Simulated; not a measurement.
The system is CsH.

```
Cs H
1.0
     0.00000    3.18800    3.18800
     3.18800    0.00000    3.18800
     3.18800    3.18800    0.00000
Cs H
1 1
Direct
  0.00000 0.00000 0.00000
  0.50000 0.50000 0.50000
```

Base run:

```yaml
Program: an electronic-structure code
Functional: PBEsol
Potentials_or_basis: all-electron LAPW, scalar-relativistic
Cutoff: 99 eV (chosen from the basis error)
Basis_error_allowed: 0.001 eV/atom
k_mesh: 7 × 7 × 7
Occupations: fermi-dirac, width 0.05 eV
Spin: no spin polarisation
```

Its results: band gap on the k mesh 2.41 eV, direct; pressure -0.5 GPa.

Task: The run is repeated on the same cell with these changes: functional from PBEsol to PBE. What comes out?

Result: Band gap on the k mesh 2.57 eV, direct; pressure 0.3 GPa.

PBE binds less tightly than PBEsol, so the same cell stands under more pressure.

Caveats: spin-orbit coupling is left out, which moves the levels of the heavy elements; the mesh misses the band edges, which the band path finds closer together.

Wall time of the runs with 2 atoms in the input: PBEsol band structure, 3.5 s; PBE band structure, 3.6 s. They ran on one thread of Arm Neoverse V2. Each time covers all that its run computed. The hosts were shared with other jobs. The program was a development build.
